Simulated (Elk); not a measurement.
# RaF2 (Fm-3m) in Elk: single point with PBE

Aim: the single point of RaF2 with PBE.

Program: Elk 11.2.3 (patched build). These are calculated values, not measurements. Logs are shortened: lines on timing, memory, paths and dates and some standing lists are left out, and cuts for length are marked.

### Step 1. The structure

The structure is cubic, space group Fm-3m (No. 225). Conventional cell: a = 6.368 Å, b = 6.368 Å, c = 6.368 Å, α = 90.00°, β = 90.00°, γ = 90.00°. Around Ra (site symmetry m-3m) lie 8 F at 2.76 Å. Around F (site symmetry -43m) lie 4 Ra at 2.76 Å.

### Step 2. Single point, PBE

Input file elk.in:

```
tasks
  0

xctype
  20

rgkmax
  8.0

gmaxvr
  14.0

lmaxapw
  9

lmaxo
  8

nrmtscf
  1.5

nempty
  8

epspot
  1e-06

epsengy
  1e-05

maxscl
  120

stype
  3

swidth
  0.001837466

tforce
  .true.

sppath
  './'

avec
  0.00000000000 6.01688798081 6.01688798081
  6.01688798081 0.00000000000 6.01688798081
  6.01688798081 6.01688798081 0.00000000000

atoms
  2
  'Ra.in'
  1
  0.0000000000 0.0000000000 0.0000000000   0.000 0.000 0.000
  'F.in'
  2
  0.7500000000 0.7500000000 0.7500000000   0.000 0.000 0.000
  0.2500000000 0.2500000000 0.2500000000   0.000 0.000 0.000

ngridk
  7 7 7
```

Input file Ra.in:

```
 'Ra'                                       : spsymb
 'radium'                                   : spname
  -88.0000                                  : spzn
   411972.7979                              : spmass
  0.213201E-06    2.9300    58.4671    800    : rminsp, rmt, rmaxsp, nrmt
  25                                        : nstsp
   1   0   1   2.00000  T                   : nsp, lsp, ksp, occsp, spcore
   2   0   1   2.00000  T
   2   1   1   2.00000  T
   2   1   2   4.00000  T
   3   0   1   2.00000  T
   3   1   1   2.00000  T
   3   1   2   4.00000  T
   3   2   2   4.00000  T
   3   2   3   6.00000  T
   4   0   1   2.00000  T
   4   1   1   2.00000  T
   4   1   2   4.00000  T
   4   2   2   4.00000  T
   4   2   3   6.00000  T
   4   3   3   6.00000  T
   4   3   4   8.00000  T
   5   0   1   2.00000  T
   5   1   1   2.00000  T
   5   1   2   4.00000  T
   5   2   2   4.00000  F
   5   2   3   6.00000  F
   6   0   1   2.00000  F
   6   1   1   2.00000  F
   6   1   2   4.00000  F
   7   0   1   2.00000  F
   1                                        : apword
    0.1500   0  F                           : apwe0, apwdm, apwve
   0                                        : nlx
  7    : nlorb
   0   2                                    : lorbl, lorbord
    0.1500   0  F                           : lorbe0, lorbdm, lorbve
    0.1500   1  F
   1   2                                    : lorbl, lorbord
    0.1500   0  F                           : lorbe0, lorbdm, lorbve
    0.1500   1  F
   2   2                                    : lorbl, lorbord
    0.1500   0  F                           : lorbe0, lorbdm, lorbve
    0.1500   1  F
   2   2                                    : lorbl, lorbord
    0.1500   0  F                           : lorbe0, lorbdm, lorbve
   -2.4469   0  T
   0   2                                    : lorbl, lorbord
    0.1500   0  F                           : lorbe0, lorbdm, lorbve
   -1.2846   0  T
   1   2                                    : lorbl, lorbord
    0.1500   0  F                           : lorbe0, lorbdm, lorbve
   -0.5588   0  T
   3   2
    0.5000   0  F
    0.5000   1  F
```

Input file F.in:

```
 'F'                                        : spsymb
 'fluorine'                                 : spname
  -9.00000                                  : spzn
   34631.97045                              : spmass
  0.666667E-06    1.9500    28.4379    300    : rminsp, rmt, rmaxsp, nrmt
   4                                        : nstsp
   1   0   1   2.00000  T                   : nsp, lsp, ksp, occsp, spcore
   2   0   1   2.00000  F
   2   1   1   2.00000  F
   2   1   2   3.00000  F
   1                                        : apword
    0.1500   0  F                           : apwe0, apwdm, apwve
   0                                        : nlx
   4                                        : nlorb
   0   2                                    : lorbl, lorbord
    0.1500   0  F                           : lorbe0, lorbdm, lorbve
    0.1500   1  F
   1   2                                    : lorbl, lorbord
    0.1500   0  F                           : lorbe0, lorbdm, lorbve
    0.1500   1  F
   0   2                                    : lorbl, lorbord
    0.1500   0  F                           : lorbe0, lorbdm, lorbve
   -1.0894   0  T
   1   2                                    : lorbl, lorbord
    0.1500   0  F                           : lorbe0, lorbdm, lorbve
   -0.4142   0  T
```

Potentials or basis: APW+lo.

The run is started by

```console
$ OMP_NUM_THREADS=4 elk
```

INFO.OUT:

```text
┌─────────────────────────┐
│ Elk code version 11.2.3 │
└─────────────────────────┘

All units are atomic (Hartree, Bohr, etc.)

┌─────────────────────────────────────────────────┐
│ Ground-state run starting from atomic densities │
└─────────────────────────────────────────────────┘

Lattice vectors :
   0.000000000       6.016887981       6.016887981
   6.016887981       0.000000000       6.016887981
   6.016887981       6.016887981       0.000000000

Reciprocal lattice vectors :
 -0.5221291577      0.5221291577      0.5221291577
  0.5221291577     -0.5221291577      0.5221291577
  0.5221291577      0.5221291577     -0.5221291577

Unit cell volume      :    435.6580808
Brillouin zone volume :   0.5693690175

Muffin-tin inner radius fraction :   0.1000000000E-01

Nuclei treated as point charges

Species : 1 (Ra)
 parameters loaded from : Ra.in
 name : radium
 nuclear charge    :   -88.00000000
 electronic charge :    88.00000000
 atomic mass :    411972.7979
 muffin-tin radius :    2.930000000
 number of radial points in muffin-tin :   1197
 inner part over the whole radius :   0.9865232438E-02
 number on inner part of muffin-tin    :    869
 approximate nuclear radius :   0.1074619628E-03
 number of mesh points to nuclear radius :    472
 atomic positions (lattice), magnetic fields (Cartesian) :
  1 :   0.00000000  0.00000000  0.00000000    0.00000000  0.00000000  0.00000000

Species : 2 (F)
 parameters loaded from : F.in
 name : fluorine
 nuclear charge    :   -9.000000000
 electronic charge :    9.000000000
 atomic mass :    34631.97045
 muffin-tin radius :    1.950000000
 number of radial points in muffin-tin :    449
 inner part over the whole radius :   0.9964123462E-02
 number on inner part of muffin-tin    :    314
 approximate nuclear radius :   0.5278478738E-04
 number of mesh points to nuclear radius :    141
 atomic positions (lattice), magnetic fields (Cartesian) :
  1 :  -0.25000000 -0.25000000 -0.25000000    0.00000000  0.00000000  0.00000000
  2 :   0.25000000  0.25000000  0.25000000    0.00000000  0.00000000  0.00000000

Total number of atoms per unit cell :    3
Total muffin-tin volume :    167.4825225
 ratio of muffin-tin to unit cell volume :   0.3844357074

Spin treatment :
 spin-unpolarised

Number of Bravais lattice symmetries :   48
Number of crystal symmetries         :   48
Crystal has inversion symmetry
Real symmetric eigensolver will be used

k-point grid :      7     7     7
k-point offset :    0.000000000       0.000000000       0.000000000
k-point set is reduced with full crystal symmetry group
Total number of k-points :       20

Muffin-tin radius times maximum |G+k| :    8.000000000
 using average radius
Maximum |G+k| for APW functions       :    3.513909224
Maximum (1/2)|G+k|²                   :    6.173779017
Maximum |G| for potential and density :    14.00000000
Constant for pseudocharge density :   10
 order of it for each species :   17  17
 order of it for pair densities of each species (exact exchange by exxq0 0: 19) :   17   9
Radial integration step length :    1

G-vector grid sizes :     40    40    40
Number of G-vectors :    20107

Maximum angular momentum used for
 APW functions            :    9
 outer part of muffin-tin :    8
 inner part of muffin-tin :    2

Total nuclear charge    :   -106.0000000
Total core charge       :    72.00000000
Total valence charge    :    34.00000000
Total excess charge     :    0.000000000
Total electronic charge :    106.0000000

Effective Wigner radius, rₛ :   0.9936888876

Number of empty states         :     24
Total number of valence states :     42
Total number of core states    :     72

Third-order local-orbitals added for an l without core states : T
Total number of local-orbitals :     47

Exchange-correlation functional :     20     0     0
 Perdew-Burke-Ernzerhof, Phys. Rev. Lett. 77, 3865 (1996)
 gradient requirement :    1
 generalised gradient approximation (GGA)

Smearing type :    3
[... 16 lines left out ...]

Energies :
 Fermi                       :    -0.14441215536226
 sum of occupied eigenvalues :     -15812.964017416
 electron kinetic            :      30248.589626333
 core electron kinetic       :      29936.213339455
 Coulomb                     :     -55036.042713653
 Coulomb potential           :     -45444.358148800
 nuclear-nuclear             :     -1618.9843304610
 electron-nuclear            :     -61409.797162939
 Madelung                    :     -32313.863639253
 xc potential                :     -617.19549494918
 exchange                    :     -457.11222851137
 correlation                 :     -6.0620700026937
 electron entropic           :    -0.44696564593574E-11
 total energy                :     -25250.627385834

Density of states at Fermi energy :   0.5440835031E-07
 (states/Hartree/unit cell)

Estimated indirect band gap :   0.2795486946
 from k-point 15 to k-point 1
Estimated direct band gap   :   0.2956885469
 at k-point 1

Charges :
 core                        :    72.00000000
 valence                     :    34.00000000
 interstitial                :    2.231654261
 muffin-tins (core leakage)
  species : 1 (Ra)
   atom 1                    :    85.40739491     (  0.1331390058E-04)
  species : 2 (F)
   atom 1                    :    9.180475417     ( -0.9964070133E-06)
   atom 2                    :    9.180475417     ( -0.9964070133E-06)
 total in muffin-tins        :    103.7683457
 total calculated charge     :    106.0003697
 total charge                :    106.0000000
 error                       :   0.3697273659E-03

┌─────────────────┐
│ Loop number : 2 │
└─────────────────┘

Energies :
 Fermi                       :    -0.14149375848026
 sum of occupied eigenvalues :     -15812.859431578
 electron kinetic            :      30248.055910875
 core electron kinetic       :      29935.888588112
 Coulomb                     :     -55036.008741510
 Coulomb potential           :     -45444.260849041
 nuclear-nuclear             :     -1618.9843304610
 electron-nuclear            :     -61409.820799917
 Madelung                    :     -32313.878316990
 xc potential                :     -616.65449341270
 exchange                    :     -457.10125994834
 correlation                 :     -6.0620257278565
 electron entropic           :    -0.44761879608234E-11
 total energy                :     -25251.116116311

Density of states at Fermi energy :   0.5440932138E-07
 (states/Hartree/unit cell)

Estimated indirect band gap :   0.2782609107
 from k-point 15 to k-point 1
Estimated direct band gap   :   0.2940113894
 at k-point 1

Charges :
 core                        :    72.00000000
 valence                     :    34.00000000
 interstitial                :    2.238598918
 muffin-tins (core leakage)
  species : 1 (Ra)
   atom 1                    :    85.41123766     (  0.1330313535E-04)
  species : 2 (F)
   atom 1                    :    9.175081711     ( -0.9964068122E-06)
   atom 2                    :    9.175081711     ( -0.9964068122E-06)
 total in muffin-tins        :    103.7614011
 total calculated charge     :    106.0003700
 total charge                :    106.0000000
 error                       :   0.3699650071E-03

RMS change in Kohn-Sham potential (target) :   0.7411567448     (  0.1000000000E-05)
Absolute change in total energy (target)   :   0.4887304769     (  0.1000000000E-04)

[... 15 loops left out; their totals and residuals stand in TOTENERGY.OUT and RMSDVS.OUT ...]

┌──────────────────┐
│ Loop number : 18 │
└──────────────────┘

Energies :
 Fermi                       :     0.89489999384712E-01
 sum of occupied eigenvalues :     -15797.793396927
 electron kinetic            :      30246.680723296
 core electron kinetic       :      29935.787340409
 Coulomb                     :     -55034.141042209
 Coulomb potential           :     -45439.190927907
 nuclear-nuclear             :     -1618.9843304610
 electron-nuclear            :     -61410.589387617
 Madelung                    :     -32314.545578255
 xc potential                :     -605.28319231678
 exchange                    :     -456.67914696882
 correlation                 :     -6.0607476250915
 electron entropic           :    -0.45657598030007E-11
 total energy                :     -25250.200213506

Density of states at Fermi energy :   0.5441153378E-07
 (states/Hartree/unit cell)

Estimated indirect band gap :   0.2239727195
 from k-point 17 to k-point 1
Estimated direct band gap   :   0.2294621600
 at k-point 1

Charges :
 core                        :    72.00000000
 valence                     :    34.00000000
 interstitial                :    2.512334151
 muffin-tins (core leakage)
  species : 1 (Ra)
   atom 1                    :    85.59848323     (  0.1287141926E-04)
  species : 2 (F)
   atom 1                    :    8.944591309     ( -0.9964040717E-06)
   atom 2                    :    8.944591309     ( -0.9964040717E-06)
 total in muffin-tins        :    103.4876658
 total calculated charge     :    106.0003478
 total charge                :    106.0000000
 error                       :   0.3478138547E-03

RMS change in Kohn-Sham potential (target) :   0.5148032321E-08 (  0.1000000000E-05)
Absolute change in total energy (target)   :   0.1896842150E-05 (  0.1000000000E-04)

Convergence targets achieved

┌──────────────────┐
│ Loop number : 19 │
└──────────────────┘

Energies :
 Fermi                       :     0.89489997663605E-01
 sum of occupied eigenvalues :     -15797.793397023
 electron kinetic            :      30246.680723318
 core electron kinetic       :      29935.787340531
 Coulomb                     :     -55034.141042308
 Coulomb potential           :     -45439.190928065
 nuclear-nuclear             :     -1618.9843304610
 electron-nuclear            :     -61410.589387661
 Madelung                    :     -32314.545578275
 xc potential                :     -605.28319227569
 exchange                    :     -456.67914696848
 correlation                 :     -6.0607476250412
 electron entropic           :    -0.45657598030007E-11
 total energy                :     -25250.200213583

Density of states at Fermi energy :   0.5441153400E-07
 (states/Hartree/unit cell)

Estimated indirect band gap :   0.2239727197
 from k-point 17 to k-point 1
Estimated direct band gap   :   0.2294621603
 at k-point 1

Charges :
 core                        :    72.00000000
 valence                     :    34.00000000
 interstitial                :    2.512334153
 muffin-tins (core leakage)
  species : 1 (Ra)
   atom 1                    :    85.59848323     (  0.1287141950E-04)
  species : 2 (F)
   atom 1                    :    8.944591308     ( -0.9964041014E-06)
   atom 2                    :    8.944591308     ( -0.9964041014E-06)
 total in muffin-tins        :    103.4876658
 total calculated charge     :    106.0003478
 total charge                :    106.0000000
 error                       :   0.3478138545E-03

┌──────────────────────────────┐
│ Self-consistent loop stopped │
└──────────────────────────────┘

Warning : forces by one radial function for each l from d on (see nxlo)

Wrote STATE.OUT

Warning : forces can be off the total's slope at a low rgkmax or by a GGA

Forces :
 species :    1 (Ra)
  atom :    1
   Hellmann-Feynman          :    -0.00000000    0.00000000    0.00000000
   IBS                       :     0.00000000   -0.00000000   -0.00000000
   total force               :     0.00000000   -0.00000000    0.00000000
   total magnitude           :     0.00000000
 species :    2 (F)
  atom :    1
   Hellmann-Feynman          :     0.00000000   -0.00000000   -0.00000000
   IBS                       :    -0.00000000    0.00000000    0.00000000
   total force               :    -0.00000000   -0.00000000    0.00000000
   total magnitude           :     0.00000000
  atom :    2
   Hellmann-Feynman          :    -0.00000000   -0.00000000   -0.00000000
   IBS                       :     0.00000000    0.00000000    0.00000000
   total force               :     0.00000000    0.00000000   -0.00000000
   total magnitude           :     0.00000000
```

It took 16 s on 4 threads of Intel Xeon Platinum 8259CL at 2.50GHz (Skylake/Cascade Lake), shared host; peak memory 0.17 GiB.

Results:

* Free energy: -687092.9508 eV
* Band gap on the k mesh: 6.09 eV, indirect (least direct gap 6.24 eV)

Levels at points of the mesh, in eV from the valence-band top:
```
           k point  band 14  band 15  band 16  band 17  band 18  band 19  band 20  band 21
(0.00, 0.00, 0.00)    -1.43    -0.15    -0.15    -0.15     6.09     9.86     9.86    11.96
```

Caveat: spin-orbit coupling is left out, which moves the levels of the heavy elements; an odd mesh through Γ misses points on the zone boundary, where band edges often lie.
